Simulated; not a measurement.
# As2Pt: a trial structure relaxed, part 3 of 3

Aim: relax As2Pt from this start, structure reported for this formula (Pa-3, No. 205), and see where it ends.

DFT PBE, scalar-relativistic, plane waves, PAW. Earlier steps stand in the parts before.

## 4. Full relaxation

input.yaml

```yaml
crystal:
  lattice:
    - [6.0625842914, 0.0, 0.0]
    - [0.0, 6.0625842914, 0.0]
    - [0.0, 0.0, 6.0625842914]
  atoms:
    - { symbol: As, position: [0.3835721225, 0.3835721225, 0.3835721225] }
    - { symbol: As, position: [0.1164278775, 0.6164278775, 0.8835721225] }
    - { symbol: As, position: [0.8835721225, 0.1164278775, 0.6164278775] }
    - { symbol: As, position: [0.6164278775, 0.8835721225, 0.1164278775] }
    - { symbol: As, position: [0.6164278775, 0.6164278775, 0.6164278775] }
    - { symbol: As, position: [0.8835721225, 0.3835721225, 0.1164278775] }
    - { symbol: As, position: [0.1164278775, 0.8835721225, 0.3835721225] }
    - { symbol: As, position: [0.3835721225, 0.1164278775, 0.8835721225] }
    - { symbol: Pt, position: [0.0, 0.0, 0.0] }
    - { symbol: Pt, position: [0.5, 0.0, 0.5] }
    - { symbol: Pt, position: [0.5, 0.5, 0.0] }
    - { symbol: Pt, position: [0.0, 0.5, 0.5] }
basis:
  ecutwfc: 420
kpoints:
  mp_grid: { grid: [6, 6, 6] }
hamiltonian:
  xc: pbe
scf:
  occupations: { method: gaussian, width: 0.02 }
output:
  forces: true
  stress: true
  eigenvalues: true
relax:
  adjacent_minimum: "off"
  f_tol: 0.01
  max_steps: 80
  cell: { stress_tol: 0.05 }
```

Started as:

```sh
> dft run input.yaml --threads 1 --pin off --max-ram 2560MiB --backend cpu --events-out ev --progress --plain --runs-dir out
```

Standard output:

```text
Warning: RAYON_NUM_THREADS=1 ignored (pool sized by the plan → 1); use --threads N
Engine: dft, aarch64-unknown-linux-gnu
Pseudopotentials: kind: paw
Pseudopotential: As, paw, valence charge 15, recommended cutoff 420 eV (normal), As.paw
Pseudopotential: Pt, paw, valence charge 18, recommended cutoff 420 eV (normal), Pt.paw
Functional definition: PBE
  parameter kappa = 0.804
  parameter beta = 0.06672455060314922
  exchange = pbe_x(kappa = kappa, mu = beta*pi^2/3)
  correlation = pbe_c(beta = beta)
Crystal: 12 atoms, lattice volume = 222.830 Å³
Basis set: ecut = 420 eV, 4385 PW (Γ), exchange–correlation on 90×90×90 points (8 copies of the dense FFT grid, shifted against one another)
Bands: 116, of which v1, the nominal top of the filled ones, is band 96 counted from 1 (95 counted from 0)
Symmetry: 24 space group operations
Space group: Pa-3 (ITA 205), of the structure as read, at distance tolerance 6.1e-5 Å
k-points: 24 of 216
Non-local potential: As, projectors of the file, l = 0: 2, l = 1: 2, l = 2: 3, l = 3: 1
Non-local potential: Pt, projectors of the file, l = 0: 3, l = 1: 2, l = 2: 2, l = 3: 1
PAW form: soft (Blöchl's): semilocal exchange-correlation on the pseudo side does not see the compensation charge
PAW one-centre angular grid: As, 590 points (default); XC on 64 Gauss nodes
PAW one-centre angular grid: Pt, 590 points (default); XC on 64 Gauss nodes
Initial density: superposition of atomic densities (neutral atoms: chi_scale 0, normalization atom), corrected by the library's trained network
Initial wavefunctions: pseudopotential atomic-orbital guess
Functional: x = pbe(κ = 0.804, μ = 0.2195149727645171), c = pbe(β = 0.06672455060314922)
SCF iter   1: F=—  HF=-88947.356039 eV  |F-HF|=—  |Δ(HF+E_count)|=         —  Δρ=3.93e-3  dr2=5.11e-2  ethr=1.77e-3  ⟨swp⟩=6.0  Hψ=9422  notcnv=0  defer=10
preconditioner: auto → Resta (q_TF=auto, 2.661 Å⁻¹)  ε∞=6.5  [insulator: Δε(μ)=0.157 eV  Ē_g=9.472 eV  σ=0.020 eV  W_gap=1.00  n_scr=80 (ndim 8)  ℏωp=22.2 eV  f_vac=0.000  D(μ)=0.00/eV (n_scr^D=0)  ε∞_Penn≈6.5]
SCF iter   2: F=—  HF=-88947.354188 eV  |F-HF|=—  |Δ(HF+E_count)|=   1.85e-3  Δρ=1.97e-3  dr2=1.18e-2  ethr=2.66e-5  ⟨swp⟩=2.0  Hψ=4162  notcnv=0  defer=335
SCF iter   3: F=—  HF=-88947.352483 eV  |F-HF|=—  |Δ(HF+E_count)|=   1.70e-3  Δρ=3.50e-4  dr2=2.62e-4  ethr=6.17e-6  ⟨swp⟩=2.0  Hψ=3438  notcnv=0  defer=335
SCF iter   4: F=—  HF=-88947.352470 eV  |F-HF|=—  |Δ(HF+E_count)|=   1.34e-5  Δρ=7.65e-5  dr2=1.21e-5  ethr=1.36e-7  ⟨swp⟩=2.0  Hψ=4369  notcnv=0  defer=335
SCF iter   5: F=—  HF=-88947.352338 eV  |F-HF|=—  |Δ(HF+E_count)|=   1.32e-4  Δρ=3.84e-5  dr2=3.43e-6  ethr=6.29e-9  ⟨swp⟩=2.0  Hψ=4369  notcnv=0  defer=335
SCF iter   6: F=—  HF=-88947.352339 eV  |F-HF|=—  |Δ(HF+E_count)|=   8.21e-7  Δρ=1.08e-5  dr2=2.14e-7  ethr=1.78e-9  ⟨swp⟩=2.0  Hψ=3449  notcnv=0  defer=335
SCF iter   7: F=-88947.352339 eV  HF=-88947.352339 eV  |F-HF|=3.20e-9  |Δ(HF+E_count)|=   1.12e-7  Δρ=2.60e-6  dr2=1.51e-8  ethr=5.21e-11  ⟨swp⟩=8.1  Hψ=10737  notcnv=0
SCF 1 converged in 7 iterations: F = -88947.352339 eV  dr2 = 1.51e-8
relax step   1: F+E_penalty+E_count = -88947.35233879 eV  Δ(F+E_penalty+E_count) = +0.000e0 eV  max|allowed force component| = 9.753e-3 eV/Å  Δτ_max = 0.0000 Å  P = -0.284 GPa  Ω = 222.830 Å³  (7 SCF iters, dr2 threshold 1.00e-7 eV, accepted)
[... 13 lines left out ...]
relax step   2: F+E_penalty+E_count = -88947.35281477 eV  Δ(F+E_penalty+E_count) = -4.760e-4 eV  max|allowed force component| = 5.378e-3 eV/Å  Δτ_max = 0.0017 Å  P = +0.207 GPa  Ω = 222.008 Å³  energy of the carried Pulay correction = +2.216e-4 eV  (6 SCF iters, dr2 threshold 2.02e-7 eV, accepted)
[... 12 lines left out ...]
relax step   3: F+E_penalty+E_count = -88947.35296665 eV  Δ(F+E_penalty+E_count) = -1.519e-4 eV  max|allowed force component| = 1.822e-5 eV/Å  Δτ_max = 0.0006 Å  P = -0.001 GPa  Ω = 222.353 Å³  energy of the carried Pulay correction = +1.285e-4 eV  (6 SCF iters, dr2 threshold 1.07e-7 eV, accepted)
[... 17 lines left out ...]
relax step   4: F+E_penalty+E_count = -88947.35284470 eV  Δ(F+E_penalty+E_count) = +1.219e-4 eV  max|allowed force component| = 1.719e-5 eV/Å  Δτ_max = 0.0000 Å  P = -0.001 GPa  Ω = 222.353 Å³  stress off target by 9.89e-4 GPa  SCF on the basis re-selected at this cell (its energy is not comparable with the rows above)  (8 SCF iters)
basis re-selected at this cell: Δ(F+E_penalty+E_count) = +1.219e-4 eV, ΔP = +0.000 GPa vs the last step (what re-selecting the basis moved, of the pressure what is left beyond the Pulay correction that the steps carried, after the strain that the cell walked since its last selection, with what the two solves' SCF thresholds leave and, on support functions, any second-order correction that the steps lacked; it is no measure of the basis error at this ecutwfc). This SCF's stress stands 9.89e-4 GPa from its target on what of the cell is left free (relax.cell.stress_tol is 5.00e-2 GPa) and its largest allowed force component is 1.72e-5 eV/Å (relax.f_tol is 1.00e-2 eV/Å): within both
SCF converged after 8 iterations
Free energy (F): -88947.352845 eV
Harris-Foulkes:  -88947.352845 eV  (|F-HF|=2.91e-11)
Internal energy: -88947.352845 eV  (E = F + TS)
E sigma→0 (E₀):  -88947.352845 eV
Entropy (-TS):   -0.000000 eV (-0.000 meV/atom)
Fermi energy:    14.440682 eV
--- Per-component energies (eV) ---
  E_band       = -2574.978207
  E_kinetic    = 3373.330618
  E_local      = -19895.927839  (includes V_loc(G=0)·N_el)
  E_nonlocal   = -4568.502579
  E_hartree    = 9836.300705
  E_xc         = -1684.326313
  E_vxc        = -1850.665548  (∫ρ·V_xc dr)
  E_paw        = -52501.384057  (= ΣΔE_a)
  E_vpaw       = 694.184925  (= ΣTr[D̂ρ^β])
  E_aug_tail   = 0.000809  (compensation charges beyond the density's cutoff)
  E_ewald      = -23506.844187
  E_smearing   = -0.000000  (= −TS)
  E_closure    = 0.000000  (closes the sum)
  Σ components = -88947.352845   (vs F -88947.352845, Δ=0.00e0)
--- Forces (eV/Å), atoms counted from 1 ---
  atom   1  As    -0.00001719    -0.00001719    -0.00001719
  atom   2  As     0.00001719     0.00001719    -0.00001719
  atom   3  As    -0.00001719     0.00001719     0.00001719
  atom   4  As     0.00001719    -0.00001719     0.00001719
  atom   5  As     0.00001719     0.00001719     0.00001719
  atom   6  As    -0.00001719    -0.00001719     0.00001719
  atom   7  As     0.00001719    -0.00001719    -0.00001719
  atom   8  As    -0.00001719     0.00001719    -0.00001719
  atom   9  Pt    -0.00000000    -0.00000000     0.00000000
  atom  10  Pt    -0.00000000    -0.00000000    -0.00000000
  atom  11  Pt     0.00000000     0.00000000     0.00000000
  atom  12  Pt     0.00000000     0.00000000     0.00000000
  max |Σ_I F_I| component: 3.59e-19 eV/Å
--- Stress (GPa, compression-positive) ---
       -0.000989       0.000000       0.000000
        0.000000      -0.000989       0.000000
        0.000000       0.000000      -0.000989
  P = ⅓ Tr σ = -0.0010 GPa (-0.010 kbar)
--- Band table (eV; the first three rows and the last of 24) ---
  k-point 0: bands = ["-84.6490", "-84.6490", "-84.6490", "-84.6490", "-38.8966", "-38.8966", "-38.8966", "-38.8957", "-38.8957", "-38.8954", "-38.8954", "-38.8954", "-38.7681", "-38.7678", "-38.7678", "-38.7678", "-21.4234", "-21.4234", "-21.4234", "-21.4208", "-21.3632", "-21.3632", "-21.3632", "-21.3601", "-21.3601", "-21.3588", "-21.3588", "-21.3588", "-21.3238", "-21.3238", "-21.3226", "-21.3226", "-21.3226", "-21.3205", "-21.3205", "-21.3205", "-21.3108", "-21.3108", "-21.3108", "-21.3081", "-21.3081", "-21.3081", "-21.3052", "-21.3050", "-21.3050", "-21.3038", "-21.3038", "-21.3038", "-21.3024", "-21.3024", "-21.3024", "-21.3023", "-21.3023", "-21.3002", "-21.3002", "-21.3002", "0.4234", "2.3319", "2.3319", "2.3319", "4.4694", "4.4694", "4.4694", "5.7116", "8.2468", "8.2468", "8.2468", "9.0066", "9.0066", "9.0066", "9.3656", "9.3656", "9.7877", "9.7877", "9.7877", "10.2699", "10.2699", "10.2699", "10.7766", "10.7766", "10.7766", "11.0598", "11.0598", "11.0898", "11.0898", "11.1134", "11.2066", "11.2066", "11.2066", "11.9447", "11.9783", "11.9783", "11.9783", "13.4522", "13.4522", "13.4522", "14.9604", "14.9604", "14.9604", "16.0950", "18.2633", "18.2633", "18.2633", "18.8406", "18.8406", "18.8406", "19.4300", "19.4300", "19.9089", "21.1266", "21.1266", "21.1266", "22.5863", "22.5863", "22.5863", "22.7490"]
[... 3 lines left out ...]
--- Relaxed structure (3 steps of the walk, 3 accepted, 1 SCFs on fresh bases) ---
  F+E_penalty+E_count = -88947.35284470 eV   max|allowed force component| = 1.719e-5 eV/Å   (the final SCF, on the basis selected at the relaxed cell)
  cell:  # Å, volume = 222.3525 Å³
    - [6.0582521278292365, -1.5407439555097885e-33, 0.0]
    - [-1.5407439555097885e-33, 6.0582521278292365, 0.0]
    - [0.0, 0.0, 6.0582521278292365]
  atoms:
    - { symbol: As, position: [0.3834684707940812, 0.3834684707940812, 0.3834684707940812] }
    - { symbol: As, position: [0.11653152920591878, 0.6165315292059189, 0.8834684707940812] }
    - { symbol: As, position: [0.8834684707940812, 0.11653152920591878, 0.6165315292059189] }
    - { symbol: As, position: [0.6165315292059189, 0.8834684707940812, 0.11653152920591878] }
    - { symbol: As, position: [0.6165315292059189, 0.6165315292059189, 0.6165315292059189] }
    - { symbol: As, position: [0.8834684707940812, 0.3834684707940812, 0.11653152920591878] }
    - { symbol: As, position: [0.11653152920591878, 0.8834684707940812, 0.3834684707940812] }
    - { symbol: As, position: [0.3834684707940812, 0.11653152920591878, 0.8834684707940812] }
    - { symbol: Pt, position: [5.96116617585831e-21, -8.196603491805163e-21, -5.961166175858294e-21] }
    - { symbol: Pt, position: [0.5, -8.196603491805145e-21, 0.5] }
    - { symbol: Pt, position: [0.5, 0.5, -5.9611661758582974e-21] }
    - { symbol: Pt, position: [5.9611661758583004e-21, 0.5, 0.5] }
```

Run time: 3 min. Hardware: 1 thread of Arm Neoverse V1, shared host; peak memory 0.76 GiB.

The steps of the relaxation:

| step | energy from step 1 (eV/cell) | largest force component (eV/Å) | pressure (GPa) | volume (Å³) |
| --- | --- | --- | --- | --- |
| 1 | 0.0000 | 0.0098 | -0.28 | 222.83 |
| 2 | -0.0005 | 0.0054 | 0.21 | 222.01 |
| 3 | -0.0006 | 0.0000 | 0.00 | 222.35 |
| 4 | -0.0005 | 0.0000 | 0.00 | 222.35 |

Step 1 is the start. Step 4 repeats the geometry before it on a plane-wave basis chosen anew for that cell, so its energy need not be comparable with the rows above.

|  | before | after | change |
| --- | --- | --- | --- |
| a (Å) | 6.063 | 6.058 | -0.1 % |
| b (Å) | 6.063 | 6.058 | -0.1 % |
| c (Å) | 6.063 | 6.058 | -0.1 % |
| volume (Å³/atom) | 18.57 | 18.53 | -0.2 % |
| shortest distance (Å) | 2.445 | 2.446 | 0.0 % |
| space group (0.01 Å) | Pa-3 | Pa-3 | same |

Forces and stress were held to the start's 24 operations: a distortion of lower symmetry was not tested.

## 5. Results

The summary covers parts 1 to 3. Changes of volume or cell count from the first structure of part 1.

Formation energies count from the elements, computed with the same settings in runs not shown here.

```
                          quantity                                                                      value
                              cell  a = 6.058 Å, b = 6.058 Å, c = 6.058 Å, α = 90.00°, β = 90.00°, γ = 90.00°
                       space group                                                             Pa-3 (No. 205)
                            volume                                                              18.53 Å³/atom
                   gap on the mesh                                                                    0.12 eV
formation energy from the elements                                                             -0.516 eV/atom
```

What this shows: The space group stayed Pa-3, and from the first guess the volume went from 17.70 to 18.53 Å³/atom. With -0.52 eV/atom it lies under the elements, which doesn't yet make it stable against other compounds of them. These runs have no spin-orbit coupling; with Pt it would split and shift bands.

These are semilocal Kohn-Sham gaps, which aren't the measured quantity. Such gaps usually fall short of the measured ones.
